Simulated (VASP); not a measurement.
SrAlSi, 3 atoms in the cell. The structure is hexagonal, space group P-6m2 (No. 187). Conventional cell: a = 4.327 Å, b = 4.327 Å, c = 4.580 Å, α = 90.00°, β = 90.00°, γ = 120.00°. Around Sr (site symmetry -6m2) lie 6 Si at 3.39 Å and 6 Al at 3.39 Å. Al (site symmetry -6m2) is surrounded by 3 Si at 2.50 Å. Si (site symmetry -6m2) is surrounded by 3 Al at 2.50 Å. Measurements of this composition are mostly on another form, of space group No. 191. The cell isn't the ideal one: biaxial strain in the a-b plane, c and atoms relaxed: +2.0 %.

| Quantity | Value |
| --- | --- |
| Program | VASP 6.6.1 |
| Task | single point |
| Functional | PBEsol |
| Potentials or basis | VASP PAW PBE potentials, release 64 (Sr_sv, Al, Si) |
| Cutoff | 520 eV |
| k mesh | 12 × 12 × 10 |
| Occupations | gaussian, width 0.1 eV |
| Spin | no spin polarisation |
| Dipole correction | no |
| Further INCAR settings | ALGO = Fast; EDIFF = 1e-07; NBANDS = 16 |

Potentials or basis: VASP PAW PBE potentials, release 64 (Sr_sv, Al, Si).

Launch:

```console
$ cat potpaw_PBE.64/Sr_sv/POTCAR potpaw_PBE.64/Al/POTCAR potpaw_PBE.64/Si/POTCAR > POTCAR
$ mpirun -np 1 vasp_std > vasp.out
```

Hardware: 1 thread of Intel(R) Xeon(R) Platinum 8259CL CPU @ 2.50GHz (Skylake/Cascade Lake) (shared host).

**Question.** How long does it take, and how much memory?

**Answer.** Run time: 3.7 min on 1 thread of Intel(R) Xeon(R) Platinum 8259CL CPU @ 2.50GHz (Skylake/Cascade Lake) (shared host), peak memory 0.3 GiB. Counts: scf iterations 20, k points 114.
